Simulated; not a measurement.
# Polymorphs and borrowed structures of RbBr

RbBr was placed in 13 structures, taken from a database of computed structures, borrowed from other compounds or built from prototypes, and relaxed with PBEsol and then r2SCAN+rVV10 in a PAW code, symmetry kept. Energies are static, from a final single point; gaps are the least over its mesh and special points. Computed values for non-magnetic cells; some structures come from databases, others from prototypes and may be hypothetical.

```json
{"start": "BeO type (No. 186)", "ends in": "P6_3/mmc", "volume (Å³/atom)": "50.14", "energy, r2SCAN+rVV10 (meV/atom)": "94", "gap, r2SCAN+rVV10 (eV)": "4.51", "shaken (PBEsol)": "returns (16 atoms)"}
{"start": "database cell Pm-3m (2 atoms)", "ends in": "Pm-3m", "volume (Å³/atom)": "33.78", "energy, r2SCAN+rVV10 (meV/atom)": "0", "gap, r2SCAN+rVV10 (eV)": "4.90", "shaken (PBEsol)": "returns (16 atoms)"}
{"start": "wurtzite", "ends in": "P6_3/mmc", "volume (Å³/atom)": "50.14", "energy, r2SCAN+rVV10 (meV/atom)": "94", "gap, r2SCAN+rVV10 (eV)": "4.51", "shaken (PBEsol)": "returns (8 atoms)"}
{"start": "NiAs type", "ends in": "P6_3/mmc", "volume (Å³/atom)": "40.06", "energy, r2SCAN+rVV10 (meV/atom)": "28", "gap, r2SCAN+rVV10 (eV)": "4.81", "shaken (PBEsol)": "returns (8 atoms)"}
{"start": "CdTe type (No. 36)", "ends in": "Cmcm", "volume (Å³/atom)": "50.13", "energy, r2SCAN+rVV10 (meV/atom)": "94", "gap, r2SCAN+rVV10 (eV)": "4.51", "shaken (PBEsol)": "returns (8 atoms)"}
{"start": "CsCl type", "ends in": "Pm-3m", "volume (Å³/atom)": "33.82", "energy, r2SCAN+rVV10 (meV/atom)": "0", "gap, r2SCAN+rVV10 (eV)": "4.89", "shaken (PBEsol)": "returns (8 atoms)"}
{"start": "database cell Fm-3m (2 atoms)", "ends in": "Fm-3m", "volume (Å³/atom)": "40.03", "energy, r2SCAN+rVV10 (meV/atom)": "3", "gap, r2SCAN+rVV10 (eV)": "4.87", "shaken (PBEsol)": "returns (16 atoms)"}
{"start": "h-MgO type", "ends in": "P6_3/mmc", "volume (Å³/atom)": "50.14", "energy, r2SCAN+rVV10 (meV/atom)": "94", "gap, r2SCAN+rVV10 (eV)": "4.51", "shaken (PBEsol)": "returns (8 atoms)"}
{"start": "BP type (No. 216)", "ends in": "F-43m", "volume (Å³/atom)": "56.34", "energy, r2SCAN+rVV10 (meV/atom)": "181", "gap, r2SCAN+rVV10 (eV)": "4.52", "shaken (PBEsol)": "returns (16 atoms)"}
{"start": "BN type (No. 160)", "ends in": "F-43m", "volume (Å³/atom)": "56.35", "energy, r2SCAN+rVV10 (meV/atom)": "181", "gap, r2SCAN+rVV10 (eV)": "4.52", "shaken (PBEsol)": "returns (16 atoms)"}
{"start": "zincblende", "ends in": "F-43m", "volume (Å³/atom)": "56.34", "energy, r2SCAN+rVV10 (meV/atom)": "181", "gap, r2SCAN+rVV10 (eV)": "4.52", "shaken (PBEsol)": "returns (8 atoms)"}
{"start": "4H polytype", "ends in": "P6_3mc", "volume (Å³/atom)": "47.96", "energy, r2SCAN+rVV10 (meV/atom)": "127", "gap, r2SCAN+rVV10 (eV)": "4.36", "shaken (PBEsol)": "falls 87 meV"}
{"start": "rocksalt", "ends in": "Fm-3m", "volume (Å³/atom)": "40.08", "energy, r2SCAN+rVV10 (meV/atom)": "3", "gap, r2SCAN+rVV10 (eV)": "4.87", "shaken (PBEsol)": "returns (8 atoms)"}
```
Energies count from the lowest cell; the last column tells what a randomly displaced small cell does when relaxed without symmetry, which tests only the distortions that fit it.

The two lowest cells, from CsCl type and rocksalt, differ by 3 meV an atom, too little for a functional to decide. PBEsol's relaxations put the cell from rocksalt lowest instead. With PBEsol some shaken cells land within 15 meV an atom of the lowest symmetric one. Other structures, not tried here, could lie lower.

The start from database cell Pm-3m (2 atoms) relaxes into the same structure as CsCl type. The start from database cell Fm-3m (2 atoms) relaxes into the same structure as rocksalt. The start from CdTe type (No. 36), BeO type (No. 186), wurtzite relaxes into the same structure as h-MgO type. The start from BP type (No. 216), BN type (No. 160) relaxes into the same structure as zincblende. The falls are PBEsol's, in meV an atom on the shaken cell's own mesh; a cell that falls isn't a minimum, and its place in the table may change once it distorts.

The cells in order of energy (the first three):
- CsCl type: Pm-3m, 33.82 Å³ an atom. Rb has 8 Br at 3.53 Å; Br has 8 Rb at 3.53 Å.
- rocksalt: Fm-3m, 40.08 Å³ an atom. Rb has 6 Br at 3.42 Å; Br has 6 Rb at 3.42 Å.
- NiAs type: P6_3/mmc, 40.06 Å³ an atom. Around Rb lie 6 Br at 3.43 Å; around Br lie 6 Rb at 3.43 Å.

The lowest symmetric cell:
```xyz
2
Lattice="4.0744 0.0000 0.0000 0.0000 4.0744 0.0000 0.0000 0.0000 4.0744" Properties=species:S:1:pos:R:3 pbc="T T T"
Rb    0.0000    0.0000    0.0000
Br    2.0372    2.0372    2.0372
```

The runs are scalar-relativistic, without spin-orbit coupling.

Wall-clock times: r2SCAN+rVV10 single point (13 runs, 2 to 8 atoms), 3.7 to 39 s each on 2 to 4 threads; r2SCAN+rVV10 relaxation (13 runs, 2 to 8 atoms), 6.3 s to 2.6 min each on 2 to 4 threads; PBEsol relaxation (26 runs, 2 to 16 atoms), 1.6 s to 3.1 min each on 2 to 4 threads, plus one NVIDIA H100 GPU for 5 of the runs. They ran on 2 to 4 threads of various AMD EPYC, Arm Neoverse and Intel Xeon processors, plus one NVIDIA H100 GPU for 5 of the runs. Launch command of the longest: `dft run input.yaml --threads 4 --pin off --max-ram 4608MiB --backend cpu --events-out ev --progress --plain --runs-dir out`. Each time covers all that its run computed. The hosts were shared with other jobs. The program was a development build.
